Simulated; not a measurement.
# Ga2HgS4: a relaxation

Aim: relax the cell and atoms of Ga2HgS4.

Method: DFT PBE, scalar-relativistic, plane waves, PAW.

### 1 Starting point

Symmetry: I-4, No. 82, tetragonal system. The conventional cell has a = 5.511 Å, b = 5.511 Å, c = 10.239 Å, α = 90.00°, β = 90.00°, γ = 90.00°. Around Ga (site symmetry -4) lie 4 S at 2.28 Å. Hg (site symmetry -4) has 4 S at 2.53 Å as nearest neighbours. Around S (site symmetry 1) lie 2 Ga at 2.28 Å and 1 Hg at 2.53 Å.

Structure file:

```cif
data_structure
_symmetry_space_group_name_H-M 'I-4'
_symmetry_Int_Tables_number 82
_cell_length_a 5.5106
_cell_length_b 5.5106
_cell_length_c 10.2392
_cell_angle_alpha 90.000
_cell_angle_beta 90.000
_cell_angle_gamma 90.000
_cell_volume 310.93
loop_
_atom_site_label
_atom_site_type_symbol
_atom_site_symmetry_multiplicity
_atom_site_Wyckoff_symbol
_atom_site_fract_x
_atom_site_fract_y
_atom_site_fract_z
_atom_site_occupancy
Ga1 Ga 2 b 0.50000 0.50000 0.00000 1
Ga2 Ga 2 c 0.00000 0.50000 0.25000 1
Hg1 Hg 2 a 0.00000 0.00000 0.00000 1
S1 S 8 g 0.27180 0.26750 0.13740 1
```

The structure comes from the Crystallography Open Database.

### 2 Quick check of gap, pressure and forces

File input.yaml:

```yaml
crystal:
  lattice:
    - [-2.7553, 2.7553, 5.1196]
    - [2.7553, -2.7553, 5.1196]
    - [2.7553, 2.7553, -5.1196]
  atoms:
    - { symbol: Ga, position: [0.5, 0.5, 0.0] }
    - { symbol: Ga, position: [0.75, 0.25, 0.5] }
    - { symbol: Hg, position: [0.0, 0.0, 0.0] }
    - { symbol: S, position: [0.4049, 0.4092, 0.5393] }
    - { symbol: S, position: [0.5908, 0.1301, 0.9957] }
    - { symbol: S, position: [0.8699, 0.8656, 0.4607] }
    - { symbol: S, position: [0.1344, 0.5951, 0.0043] }
basis:
  ecutwfc: 420
kpoints:
  mp_grid: { grid: [6, 6, 6] }
hamiltonian:
  xc: pbe
scf:
  occupations: { method: gaussian, width: 0.1 }
output:
  forces: true
  stress: true
  eigenvalues: true
```

Run with:

```bash
$ dft run input.yaml --threads 4 --pin off --max-ram 9216MiB --backend cpu --events-out ev --progress --plain --runs-dir out
```

Log, cut to the lines that bear on the results:

```text
Warning: RAYON_NUM_THREADS=4 ignored (pool sized by the plan → 4); use --threads N
[...]
Pseudopotentials: kind: paw
Pseudopotential: Ga, paw, valence charge 13, recommended cutoff 420 eV (normal), Ga.paw
Pseudopotential: Hg, paw, valence charge 20, recommended cutoff 420 eV (normal), Hg.paw
Pseudopotential: S, paw, valence charge 6, recommended cutoff 420 eV (normal), S.paw
Functional definition: PBE
[...]
Crystal: 7 atoms, lattice volume = 155.465 Å³
Basis set: ecut = 420 eV, 3049 PW (Γ), exchange–correlation on 90×90×90 points (8 copies of the dense FFT grid, shifted against one another)
Bands: 42, of which v1, the nominal top of the filled ones, is band 35 counted from 1 (34 counted from 0)
Symmetry: 4 space group operations
Space group: I-4 (ITA 82), of the structure as read, at distance tolerance 5.4e-5 Å
k-points: 36 of 216 (time reversal used)
[...]
SCF iter   1: F=—  HF=-24991.500002 eV  |F-HF|=—  |Δ(HF+E_count)|=         —  Δρ=6.63e-4  dr2=3.39e-4  ethr=1.77e-3  ⟨swp⟩=6.3  Hψ=5913  notcnv=0
[...]
SCF iter   7: F=-24991.501963 eV  HF=-24991.501963 eV  |F-HF|=8.26e-10  |Δ(HF+E_count)|=   1.10e-7  Δρ=1.91e-6  dr2=7.21e-9  ethr=1.43e-10  ⟨swp⟩=6.2  Hψ=5107  notcnv=0
[...]
SCF converged after 7 iterations
Free energy (F): -24991.501963 eV
[...]
E sigma→0 (E₀):  -24991.501963 eV
Fermi energy:    6.979353 eV
[...]
--- Forces (eV/Å), atoms counted from 1 ---
  atom   1  Ga     0.00000000     0.00000000     0.00000000
  atom   2  Ga    -0.00000000    -0.00000000     0.00000000
  atom   3  Hg     0.00000000    -0.00000000     0.00000000
  atom   4  S      0.13798162    -0.08808097     0.14485591
  atom   5  S     -0.08808097    -0.13798162    -0.14485591
  atom   6  S     -0.13798162     0.08808097     0.14485591
  atom   7  S      0.08808097     0.13798162    -0.14485591
[...]
--- Stress (GPa, compression-positive) ---
        3.701974       0.000000      -0.000000
       -0.000000       3.701974      -0.000000
       -0.000000      -0.000000       3.570032
  P = ⅓ Tr σ = 3.6580 GPa (36.580 kbar)
--- Band table (eV; the first three rows and the last of 36) ---
[...]
```

Wall time 3.5 s (4 threads of an x86-64 CPU, shared host); peak memory 0.69 GiB.

The probe gives pressure 3.7 GPa, largest force 0.22 eV/Å, gap on this mesh 1.74 eV. By this gap the next run takes a mesh of 8×8×8 and a smearing of 0.02 eV.

### 3 Relaxing cell and atoms

input.yaml, as its differences from that of step 2:

```diff
@@ -16,3 +16,3 @@
 kpoints:
-  mp_grid: { grid: [6, 6, 6] }
+  mp_grid: { grid: [8, 8, 8] }
 hamiltonian:
@@ -20,3 +20,3 @@
 scf:
-  occupations: { method: gaussian, width: 0.1 }
+  occupations: { method: gaussian, width: 0.02 }
 output:
@@ -25 +25,6 @@
   eigenvalues: true
+relax:
+  adjacent_minimum: "off"
+  f_tol: 0.005
+  max_steps: 80
+  cell: { stress_tol: 0.05 }
```

Run with:

```bash
$ dft run input.yaml --threads 4 --pin off --max-ram 9216MiB --backend cpu --events-out ev --progress --plain --runs-dir out
```

Log:

```text
Warning: RAYON_NUM_THREADS=4 ignored (pool sized by the plan → 4); use --threads N
Engine: dft, x86_64-unknown-linux-gnu
[... 5 set-up lines as earlier in the session ...]
  parameter kappa = 0.804
  parameter beta = 0.06672455060314922
  exchange = pbe_x(kappa = kappa, mu = beta*pi^2/3)
  correlation = pbe_c(beta = beta)
Crystal: 7 atoms, lattice volume = 155.465 Å³
Basis set: ecut = 420 eV, 3049 PW (Γ), exchange–correlation on 90×90×90 points (8 copies of the dense FFT grid, shifted against one another)
Bands: 42, of which v1, the nominal top of the filled ones, is band 35 counted from 1 (34 counted from 0)
[... 2 set-up lines as earlier in the session ...]
k-points: 78 of 512 (time reversal used)
Non-local potential: Ga, projectors of the file, l = 0: 2, l = 1: 2, l = 2: 3, l = 3: 1
Non-local potential: Hg, projectors of the file, l = 0: 3, l = 1: 2, l = 2: 2, l = 3: 1
Non-local potential: S, projectors of the file, l = 0: 2, l = 1: 2, l = 2: 2
PAW form: soft (Blöchl's): semilocal exchange-correlation on the pseudo side does not see the compensation charge
PAW one-centre angular grid: Ga, 590 points (default); XC on 64 Gauss nodes
PAW one-centre angular grid: Hg, 590 points (default); XC on 64 Gauss nodes
PAW one-centre angular grid: S, 110 points (default); XC on 64 Gauss nodes
Initial density: superposition of atomic densities (neutral atoms: chi_scale 0, normalization atom), corrected by the library's trained network
Initial wavefunctions: pseudopotential atomic-orbital guess
Functional: x = pbe(κ = 0.804, μ = 0.2195149727645171), c = pbe(β = 0.06672455060314922)
SCF iter   1: F=—  HF=-24991.500006 eV  |F-HF|=—  |Δ(HF+E_count)|=         —  Δρ=6.62e-4  dr2=3.38e-4  ethr=1.77e-3  ⟨swp⟩=6.9  Hψ=13144  notcnv=0
preconditioner: auto → Resta (q_TF=auto, 2.389 Å⁻¹)  ε∞=4.4  [insulator: Δε(μ)=1.734 eV  Ē_g=12.753 eV  σ=0.020 eV  W_gap=1.00  n_scr=34 (ndim 8)  ℏωp=23.4 eV  f_vac=0.032  D(μ)=0.00/eV (n_scr^D=0)  ε∞_Penn≈4.4]
SCF iter   2: F=—  HF=-24991.501622 eV  |F-HF|=—  |Δ(HF+E_count)|=   1.62e-3  Δρ=3.49e-4  dr2=1.01e-4  ethr=4.82e-7  ⟨swp⟩=3.0  Hψ=8039  notcnv=0  defer=56
SCF iter   3: F=—  HF=-24991.501881 eV  |F-HF|=—  |Δ(HF+E_count)|=   2.59e-4  Δρ=1.24e-4  dr2=1.33e-5  ethr=1.45e-7  ⟨swp⟩=2.0  Hψ=5526  notcnv=0  defer=56
SCF iter   4: F=—  HF=-24991.502030 eV  |F-HF|=—  |Δ(HF+E_count)|=   1.49e-4  Δρ=3.58e-5  dr2=2.68e-6  ethr=1.90e-8  ⟨swp⟩=2.0  Hψ=5538  notcnv=0  defer=56
SCF iter   5: F=—  HF=-24991.502031 eV  |F-HF|=—  |Δ(HF+E_count)|=   1.25e-6  Δρ=1.96e-5  dr2=7.08e-7  ethr=3.82e-9  ⟨swp⟩=2.0  Hψ=5538  notcnv=0  defer=56
SCF iter   6: F=—  HF=-24991.502032 eV  |F-HF|=—  |Δ(HF+E_count)|=   5.56e-7  Δρ=6.98e-6  dr2=1.04e-7  ethr=1.01e-9  ⟨swp⟩=2.0  Hψ=5538  notcnv=0  defer=56
SCF iter   7: F=-24991.502032 eV  HF=-24991.502032 eV  |F-HF|=2.24e-9  |Δ(HF+E_count)|=   1.10e-7  Δρ=1.36e-6  dr2=3.70e-9  ethr=1.43e-10  ⟨swp⟩=8.4  Hψ=12006  notcnv=0
SCF 1 converged in 7 iterations: F = -24991.502032 eV  dr2 = 3.70e-9
relax step   1: F+E_penalty+E_count = -24991.50203184 eV  Δ(F+E_penalty+E_count) = +0.000e0 eV  max|allowed force component| = 1.449e-1 eV/Å  Δτ_max = 0.0000 Å  P = +3.658 GPa  Ω = 155.465 Å³  (7 SCF iters, dr2 threshold 1.00e-7 eV, accepted)
Crystal: 7 atoms, lattice volume = 165.825 Å³
Basis set: ecut = 420 eV, 3249 PW (Γ), exchange–correlation on 90×90×90 points (8 copies of the dense FFT grid, shifted against one another)
Initial density: handed on by an earlier stage of this run
Initial wavefunctions: those handed on with the density
iter 1 solved again at ethr=3.82e-5 eV; its pass at ethr=3.10e-3 eV (dr2=2.68e-2 eV) is discarded
SCF iter   1: F=—  HF=-24991.601381 eV  |F-HF|=—  |Δ(HF+E_count)|=         —  Δρ=3.78e-3  dr2=2.73e-2  ethr=3.82e-5  ⟨swp⟩=2.8  Hψ=16345  notcnv=0
preconditioner: auto → Resta (q_TF=auto, 2.363 Å⁻¹)  ε∞=4.3  [insulator: Δε(μ)=1.557 eV  Ē_g=12.542 eV  σ=0.020 eV  W_gap=1.00  n_scr=34 (ndim 8)  ℏωp=22.7 eV  f_vac=0.068  D(μ)=0.00/eV (n_scr^D=0)  ε∞_Penn≈4.3]
SCF iter   2: F=—  HF=-24991.595253 eV  |F-HF|=—  |Δ(HF+E_count)|=   6.13e-3  Δρ=1.88e-3  dr2=6.26e-3  ethr=3.82e-5  ⟨swp⟩=3.1  Hψ=5041  notcnv=0
SCF iter   3: F=—  HF=-24991.594411 eV  |F-HF|=—  |Δ(HF+E_count)|=   8.42e-4  Δρ=4.75e-4  dr2=4.78e-4  ethr=8.95e-6  ⟨swp⟩=2.8  Hψ=6088  notcnv=0
SCF iter   4: F=—  HF=-24991.594592 eV  |F-HF|=—  |Δ(HF+E_count)|=   1.81e-4  Δρ=2.60e-4  dr2=9.98e-5  ethr=6.82e-7  ⟨swp⟩=2.0  Hψ=5753  notcnv=0
SCF iter   5: F=—  HF=-24991.594609 eV  |F-HF|=—  |Δ(HF+E_count)|=   1.75e-5  Δρ=8.52e-5  dr2=1.43e-5  ethr=1.43e-7  ⟨swp⟩=2.0  Hψ=5673  notcnv=0
SCF iter   6: F=—  HF=-24991.594632 eV  |F-HF|=—  |Δ(HF+E_count)|=   2.26e-5  Δρ=2.44e-5  dr2=9.48e-7  ethr=2.04e-8  ⟨swp⟩=2.0  Hψ=5549  notcnv=0
SCF iter   7: F=-24991.594634 eV  HF=-24991.594634 eV  |F-HF|=9.74e-8  |Δ(HF+E_count)|=   2.22e-6  Δρ=4.83e-6  dr2=4.73e-8  ethr=1.00e-9  ⟨swp⟩=6.0  Hψ=13964  notcnv=0
SCF 2 converged in 7 iterations: F = -24991.594634 eV  dr2 = 4.73e-8
relax step   2: F+E_penalty+E_count = -24991.59463437 eV  Δ(F+E_penalty+E_count) = -9.260e-2 eV  max|allowed force component| = 1.218e-1 eV/Å  Δτ_max = 0.0530 Å  P = +0.426 GPa  Ω = 165.825 Å³  energy of the carried Pulay correction = -1.965e-3 eV  (7 SCF iters, dr2 threshold 7.00e-7 eV, accepted)
Crystal: 7 atoms, lattice volume = 165.861 Å³
iter 1 solved again at ethr=6.97e-7 eV; its pass at ethr=3.10e-3 eV (dr2=4.88e-4 eV) is discarded
SCF iter   1: F=—  HF=-24991.599346 eV  |F-HF|=—  |Δ(HF+E_count)|=         —  Δρ=6.36e-4  dr2=5.17e-4  ethr=6.97e-7  ⟨swp⟩=3.1  Hψ=16457  notcnv=0
preconditioner: auto → Resta (q_TF=auto, 2.363 Å⁻¹)  ε∞=4.3  [insulator: Δε(μ)=1.550 eV  Ē_g=12.541 eV  σ=0.020 eV  W_gap=1.00  n_scr=34 (ndim 8)  ℏωp=22.7 eV  f_vac=0.055  D(μ)=0.00/eV (n_scr^D=0)  ε∞_Penn≈4.3]
SCF iter   2: F=—  HF=-24991.599268 eV  |F-HF|=—  |Δ(HF+E_count)|=   7.78e-5  Δρ=3.47e-4  dr2=1.42e-4  ethr=6.97e-7  ⟨swp⟩=1.9  Hψ=3529  notcnv=0
SCF iter   3: F=—  HF=-24991.599253 eV  |F-HF|=—  |Δ(HF+E_count)|=   1.53e-5  Δρ=5.74e-5  dr2=5.72e-6  ethr=2.03e-7  ⟨swp⟩=2.7  Hψ=5373  notcnv=0
SCF iter   4: F=—  HF=-24991.599254 eV  |F-HF|=—  |Δ(HF+E_count)|=   3.71e-7  Δρ=2.86e-5  dr2=1.07e-6  ethr=1.00e-9  ⟨swp⟩=7.6  Hψ=17173  notcnv=0
SCF iter   5: F=-24991.599253 eV  HF=-24991.599253 eV  |F-HF|=1.37e-7  |Δ(HF+E_count)|=   5.13e-7  Δρ=1.04e-5  dr2=1.92e-7  ethr=1.00e-9  ⟨swp⟩=6.0  Hψ=13604  notcnv=0
SCF 3 converged in 5 iterations: F = -24991.599253 eV  dr2 = 1.92e-7
relax step   3: F+E_penalty+E_count = -24991.59925313 eV  Δ(F+E_penalty+E_count) = -4.619e-3 eV  max|allowed force component| = 3.152e-2 eV/Å  Δτ_max = 0.0132 Å  P = +0.108 GPa  Ω = 165.861 Å³  energy of the carried Pulay correction = -1.971e-3 eV  (5 SCF iters, dr2 threshold 7.00e-7 eV, accepted)
Crystal: 7 atoms, lattice volume = 165.848 Å³
iter 1 solved again at ethr=1.12e-7 eV; its pass at ethr=3.10e-3 eV (dr2=7.83e-5 eV) is discarded
SCF iter   1: F=—  HF=-24991.599550 eV  |F-HF|=—  |Δ(HF+E_count)|=         —  Δρ=2.43e-4  dr2=7.75e-5  ethr=1.12e-7  ⟨swp⟩=3.0  Hψ=16945  notcnv=0
preconditioner: auto → Resta (q_TF=auto, 2.363 Å⁻¹)  ε∞=4.3  [insulator: Δε(μ)=1.548 eV  Ē_g=12.531 eV  σ=0.020 eV  W_gap=1.00  n_scr=34 (ndim 8)  ℏωp=22.7 eV  f_vac=0.054  D(μ)=0.00/eV (n_scr^D=0)  ε∞_Penn≈4.3]
SCF iter   2: F=—  HF=-24991.599554 eV  |F-HF|=—  |Δ(HF+E_count)|=   4.40e-6  Δρ=1.34e-4  dr2=2.30e-5  ethr=1.11e-7  ⟨swp⟩=1.1  Hψ=3418  notcnv=0
SCF iter   3: F=—  HF=-24991.599633 eV  |F-HF|=—  |Δ(HF+E_count)|=   7.84e-5  Δρ=2.32e-5  dr2=9.20e-7  ethr=3.28e-8  ⟨swp⟩=2.3  Hψ=5143  notcnv=0
SCF iter   4: F=—  HF=-24991.599633 eV  |F-HF|=—  |Δ(HF+E_count)|=   1.10e-7  Δρ=1.39e-5  dr2=2.53e-7  ethr=1.31e-9  ⟨swp⟩=2.0  Hψ=5759  notcnv=0
SCF iter   5: F=-24991.599633 eV  HF=-24991.599633 eV  |F-HF|=3.50e-8  |Δ(HF+E_count)|=   1.13e-7  Δρ=4.49e-6  dr2=3.98e-8  ethr=8.87e-11  ⟨swp⟩=3.2  Hψ=14596  notcnv=0
SCF 4 converged in 5 iterations: F = -24991.599633 eV  dr2 = 3.98e-8
relax step   4: F+E_penalty+E_count = -24991.59963288 eV  Δ(F+E_penalty+E_count) = -3.798e-4 eV  max|allowed force component| = 7.731e-4 eV/Å  Δτ_max = 0.0049 Å  P = -0.001 GPa  Ω = 165.848 Å³  energy of the carried Pulay correction = -1.969e-3 eV  (5 SCF iters, dr2 threshold 6.21e-8 eV, accepted)
Initial wavefunctions: pseudopotential atomic-orbital guess (no wavefunctions were taken with the density)
iter 1 solved again at ethr=2.42e-7 eV; its pass at ethr=3.10e-3 eV (dr2=1.69e-4 eV) is discarded
SCF iter   1: F=—  HF=-24991.590707 eV  |F-HF|=—  |Δ(HF+E_count)|=         —  Δρ=5.07e-4  dr2=1.28e-5  ethr=2.42e-7  ⟨swp⟩=3.0  Hψ=20985  notcnv=0
preconditioner: auto → Resta (q_TF=auto, 2.363 Å⁻¹)  ε∞=4.3  [insulator: Δε(μ)=1.551 eV  Ē_g=12.531 eV  σ=0.020 eV  W_gap=1.00  n_scr=34 (ndim 8)  ℏωp=22.7 eV  f_vac=0.054  D(μ)=0.00/eV (n_scr^D=0)  ε∞_Penn≈4.3]
SCF iter   2: F=—  HF=-24991.598734 eV  |F-HF|=—  |Δ(HF+E_count)|=   8.03e-3  Δρ=2.58e-4  dr2=4.08e-6  ethr=1.83e-8  ⟨swp⟩=2.0  Hψ=5694  notcnv=0
SCF iter   3: F=—  HF=-24991.601417 eV  |F-HF|=—  |Δ(HF+E_count)|=   2.68e-3  Δρ=5.34e-5  dr2=2.00e-7  ethr=5.83e-9  ⟨swp⟩=2.0  Hψ=5694  notcnv=0
SCF iter   4: F=—  HF=-24991.601533 eV  |F-HF|=—  |Δ(HF+E_count)|=   1.16e-4  Δρ=5.25e-6  dr2=3.13e-8  ethr=2.85e-10  ⟨swp⟩=2.0  Hψ=5694  notcnv=0
SCF iter   5: F=—  HF=-24991.601533 eV  |F-HF|=—  |Δ(HF+E_count)|=   4.09e-9  Δρ=1.77e-6  dr2=6.72e-9  ethr=4.48e-11  ⟨swp⟩=2.0  Hψ=5450  notcnv=0
SCF iter   6: F=—  HF=-24991.601533 eV  |F-HF|=—  |Δ(HF+E_count)|=   1.16e-8  Δρ=8.67e-7  dr2=1.59e-9  ethr=9.60e-12  ⟨swp⟩=2.0  Hψ=4718  notcnv=0
SCF iter   7: F=—  HF=-24991.601533 eV  |F-HF|=—  |Δ(HF+E_count)|=   1.27e-8  Δρ=1.96e-7  dr2=9.86e-11  ethr=2.27e-12  ⟨swp⟩=2.0  Hψ=4914  notcnv=0
SCF iter   8: F=-24991.601533 eV  HF=-24991.601533 eV  |F-HF|=2.55e-11  |Δ(HF+E_count)|=  2.73e-10  Δρ=6.51e-8  dr2=5.88e-12  ethr=1.00e-12  ⟨swp⟩=4.0  Hψ=10692  notcnv=0
SCF 5 converged in 8 iterations: F = -24991.601533 eV  dr2 = 5.88e-12
relax step   5: F+E_penalty+E_count = -24991.60153287 eV  Δ(F+E_penalty+E_count) = -1.900e-3 eV  max|allowed force component| = 1.048e-3 eV/Å  Δτ_max = 0.0000 Å  P = -0.004 GPa  Ω = 165.848 Å³  stress off target by 1.33e-2 GPa  SCF on the basis re-selected at this cell (its energy is not comparable with the rows above)  (8 SCF iters)
basis re-selected at this cell: Δ(F+E_penalty+E_count) = -1.900e-3 eV, ΔP = -0.002 GPa vs the last step (what re-selecting the basis moved, of the pressure what is left beyond the Pulay correction that the steps carried, after the strain that the cell walked since its last selection, with what the two solves' SCF thresholds leave and, on support functions, any second-order correction that the steps lacked; it is no measure of the basis error at this ecutwfc). This SCF's stress stands 1.33e-2 GPa from its target on what of the cell is left free (relax.cell.stress_tol is 5.00e-2 GPa) and its largest allowed force component is 1.05e-3 eV/Å (relax.f_tol is 5.00e-3 eV/Å): within both
SCF converged after 8 iterations
Free energy (F): -24991.601533 eV
Harris-Foulkes:  -24991.601533 eV  (|F-HF|=2.55e-11)
Internal energy: -24991.601533 eV  (E = F + TS)
E sigma→0 (E₀):  -24991.601533 eV
Fermi energy:    6.008596 eV
--- Per-component energies (eV) ---
  E_band       = -718.952612
  E_kinetic    = 1256.793482
  E_local      = -8772.779571  (includes V_loc(G=0)·N_el)
  E_nonlocal   = 1041.535497
  E_hartree    = 3885.104504
  E_xc         = -743.169204
  E_vxc        = -723.031703  (∫ρ·V_xc dr)
  E_paw        = -16328.479753  (= ΣΔE_a)
  E_vpaw       = -1291.679916  (= ΣTr[D̂ρ^β])
  E_aug_tail   = 0.000700  (compensation charges beyond the density's cutoff)
  E_ewald      = -5330.607187
  E_smearing   = -0.000000  (= −TS)
  E_closure    = -0.000000  (closes the sum)
  Σ components = -24991.601533   (vs F -24991.601533, Δ=0.00e0)
--- Forces (eV/Å), atoms counted from 1 ---
  atom   1  Ga     0.00000000     0.00000000     0.00000000
  atom   2  Ga    -0.00000000    -0.00000000     0.00000000
  atom   3  Hg     0.00000000    -0.00000000     0.00000000
  atom   4  S     -0.00055944     0.00104752     0.00037163
  atom   5  S      0.00104752     0.00055944    -0.00037163
  atom   6  S      0.00055944    -0.00104752     0.00037163
  atom   7  S     -0.00104752    -0.00055944    -0.00037163
  max |Σ_I F_I| component: 2.17e-17 eV/Å
--- Stress (GPa, compression-positive) ---
        0.000918      -0.000000      -0.000000
        0.000000       0.000918      -0.000000
       -0.000000      -0.000000      -0.013343
  P = ⅓ Tr σ = -0.0038 GPa (-0.038 kbar)
--- Band table (eV; the first three rows and the last of 78) ---
  k-point 0: bands = ["-108.2861", "-56.7697", "-56.7549", "-56.7549", "-8.9416", "-8.9338", "-8.9338", "-8.7659", "-8.7448", "-8.7448", "-8.6975", "-8.6919", "-8.6761", "-8.6648", "-7.6856", "-5.9765", "-5.9765", "-5.8875", "-1.3231", "-0.5365", "-0.4041", "-0.4041", "-0.3747", "-0.1350", "0.4367", "2.0891", "2.0891", "2.2356", "2.5247", "3.2951", "3.8215", "3.8215", "5.1847", "5.2337", "5.2337", "6.7833", "8.8288", "8.9773", "10.2656", "11.0271", "11.0271", "11.6953"]
  k-point 1: bands = ["-108.2861", "-56.7697", "-56.7549", "-56.7549", "-8.9488", "-8.9315", "-8.9272", "-8.7672", "-8.7574", "-8.7454", "-8.6946", "-8.6906", "-8.6761", "-8.6652", "-7.6021", "-6.0518", "-6.0170", "-5.8904", "-1.2469", "-0.5425", "-0.4893", "-0.4164", "-0.3509", "-0.1526", "0.4463", "1.9895", "2.0904", "2.4243", "2.7068", "3.1288", "3.8860", "4.0016", "4.6794", "5.0576", "5.1958", "7.3623", "8.8960", "9.3439", "9.9814", "10.9521", "11.2392", "11.4779"]
  k-point 2: bands = ["-108.2861", "-56.7697", "-56.7549", "-56.7549", "-8.9587", "-8.9273", "-8.9145", "-8.7889", "-8.7667", "-8.7467", "-8.6900", "-8.6875", "-8.6764", "-8.6665", "-7.3749", "-6.2310", "-6.1067", "-5.9239", "-1.0392", "-0.6578", "-0.4808", "-0.4275", "-0.3230", "-0.2255", "0.2672", "1.7866", "2.1424", "2.7200", "2.9653", "3.2085", "3.9506", "4.1917", "4.4161", "4.7479", "5.0924", "8.0930", "8.8264", "9.3325", "10.2328", "10.8998", "11.1986", "11.5542"]
  k-point 77: bands = ["-108.2861", "-56.7697", "-56.7549", "-56.7549", "-8.9377", "-8.9377", "-8.8943", "-8.8585", "-8.7352", "-8.7352", "-8.6976", "-8.6914", "-8.6699", "-8.6683", "-6.9508", "-6.8307", "-6.0035", "-6.0035", "-1.0192", "-0.6528", "-0.4984", "-0.4984", "-0.4288", "-0.0655", "0.6018", "1.8198", "2.6611", "2.6611", "3.1119", "3.7436", "4.0972", "4.0972", "4.2880", "4.6459", "4.6459", "8.0837", "8.8208", "8.9676", "9.0732", "9.0732", "9.8253", "10.7161"]
--- Relaxed structure (4 steps of the walk, 4 accepted, 1 SCFs on fresh bases) ---
  F+E_penalty+E_count = -24991.60153287 eV   max|allowed force component| = 1.048e-3 eV/Å   (the final SCF, on the basis selected at the relaxed cell)
  cell:  # Å, volume = 165.8480 Å³
    - [-2.821846904766177, 2.821846904766177, 5.206950632938114]
    - [2.821846904766177, -2.821846904766177, 5.206950632938114]
    - [2.821846904766177, 2.821846904766177, -5.206950632938114]
  atoms:
    - { symbol: Ga, position: [0.49999999999999994, 0.49999999999999994, 2.2485540542341968e-20] }
    - { symbol: Ga, position: [0.7499999999999999, 0.24999999999999997, 0.49999999999999994] }
    - { symbol: Hg, position: [3.6304248294582134e-20, 5.878978883692393e-20, 2.2485540542341444e-20] }
    - { symbol: S, position: [0.40900915260756354, 0.40508072770224374, 0.5415955415509848] }
    - { symbol: S, position: [0.5949192722977561, 0.1365148138487409, 1.0039284249053197] }
    - { symbol: S, position: [0.863485186151259, 0.8674136110565788, 0.45840445844901523] }
    - { symbol: S, position: [0.1325863889434211, 0.5909908473924362, -0.003928424905319777] }
```

Wall time 43 s (4 threads of an x86-64 CPU, shared host); peak memory 0.92 GiB.

The steps of the relaxation:

| step | E - E(step 1) (eV/cell) | largest force component (eV/Å) | pressure (GPa) | volume (Å³) |
| --- | --- | --- | --- | --- |
| 1 | 0.0000 | 0.1449 | 3.66 | 155.47 |
| 2 | -0.0926 | 0.1218 | 0.43 | 165.82 |
| 3 | -0.0972 | 0.0315 | 0.11 | 165.86 |
| 4 | -0.0976 | 0.0008 | 0.00 | 165.85 |
| 5 | -0.0995 | 0.0010 | 0.00 | 165.85 |

Step 1 is the start. Step 5 repeats the geometry before it on a plane-wave basis chosen anew for that cell, so its energy need not be comparable with the rows above.

Lengths and angles in the start's conventional setting:

|  | before | after | change |
| --- | --- | --- | --- |
| a (Å) | 5.511 | 5.644 | +2.4 % |
| b (Å) | 5.511 | 5.644 | +2.4 % |
| c (Å) | 10.239 | 10.414 | +1.7 % |
| volume (Å³/atom) | 22.21 | 23.69 | +6.7 % |
| shortest distance (Å) | 2.281 | 2.313 | +1.4 % |
| space group (0.01 Å) | I-4 | I-4 | same |

Forces and stress were held to the start's 4 operations: a distortion of lower symmetry was not tested.

### 4 Summary of results

| quantity | value |
| --- | --- |
| relaxed cell (conventional) | a = 5.644 Å, b = 5.644 Å, c = 10.414 Å, α = 90.00°, β = 90.00°, γ = 90.00° |
| space group (0.01 Å) | I-4 (No. 82) |
| volume | 23.69 Å³/atom |
| formation energy (elements from runs with the same settings, not shown) | -0.55 eV/atom |
| gap on the mesh | 1.55 eV |

What this shows: The cell grew by 6.7 % in volume on relaxing. These runs have no spin-orbit coupling; with Hg it would split and shift bands.

The gaps are Kohn-Sham values of a semilocal functional, not quasiparticle or optical gaps. Such gaps usually fall short of the measured ones; spin-orbit coupling, left out here, narrows gaps with Hg, so the two errors partly cancel.
